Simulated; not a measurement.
## Ti2Sn: quadrupole couplings from first principles

```yaml
crystal:
  lattice:
    - [4.65300, 0.00000, 0.00000]
    - [-2.32650, 4.02962, 0.00000]
    - [0.00000, 0.00000, 5.70000]
  atoms:
    - { symbol: Ti, position: [0.33333, 0.66667, 0.75000] }
    - { symbol: Ti, position: [0.66667, 0.33333, 0.25000] }
    - { symbol: Ti, position: [0.00000, 0.00000, 0.00000] }
    - { symbol: Ti, position: [0.00000, 0.00000, 0.50000] }
    - { symbol: Sn, position: [0.33333, 0.66667, 0.25000] }
    - { symbol: Sn, position: [0.66667, 0.33333, 0.75000] }
```

Atoms are numbered in the order listed.

The geometry is COD entry 1527932, unchecked; take it as a test cell.

All numbers are computed: DFT, PBE, all-electron PAW with datasets made for the crystal, scalar-relativistic; DFT, PBE, PAW with the program's default frozen-core files, scalar-relativistic.

For the crystal-made all-electron datasets (AE datasets): a Γ-centred 7×7×5 k mesh, Fermi–Dirac smearing of 0.05 eV, cutoff 260 eV (chosen by the program for this cell), no spin polarisation. PAW takes a cutoff of 420 eV at this cell. The runs share mesh, smearing and spin set-up.

Spin–orbit coupling is left out, which moves gradients at and beside heavy atoms by some per cent and at worst by a factor of two.

Vzz is the principal value of largest size of the traceless field-gradient tensor, in 10²¹ V/m², and η = (Vxx − Vyy)/Vzz with |Vzz| ≥ |Vyy| ≥ |Vxx|.

| site | site symmetry | Vzz (η), AE datasets | Vzz (η), PAW |
| --- | --- | --- | --- |
| Ti1 | -6m2 | 5.08 (η = 0.00) | 5.11 (η = 0.00) |
| Ti3 | -3m. | -1.48 (η = 0.00) | -1.46 (η = 0.00) |
| Sn5 | -6m2 | 7.50 (η = 0.00) | 7.52 (η = 0.00) |

The Cartesian tensor at Sn5 from AE datasets, in 10²¹ V/m²:

```
-3.75  0.00  0.00
 0.00 -3.75  0.00
 0.00  0.00  7.50
```

(1) With Q(Sn-119, excited state) = -0.132 b and Eγ = 23.875 keV, what Mössbauer quadrupole splitting follows at Sn5 from AE datasets?

(2) Taking Q(Ti-47) = 0.302 b, what quadrupole coupling constant follows at Ti1 from AE datasets?

(3) By the crystal-made datasets, how do the electrostatic potential and the contact density differ between Ti1 and Ti3?

## Answers

(1) ΔEQ = (eQVzz/2)(1 + η²/3)^½ c/Eγ = -0.62 mm/s.

(2) Cq = eQVzz/h = 24.180 MHz × 0.302 × (5.08) = 37.1 MHz.

(3) At Ti3 the potential is -0.04 V and the contact density +0.94 e/Å³ against Ti1.

Of two timed runs behind this (inputs of 6 atoms), the shorter took 17 s of wall time and the longer 30 s, on 2 threads (processor not recorded). The program was a development build.
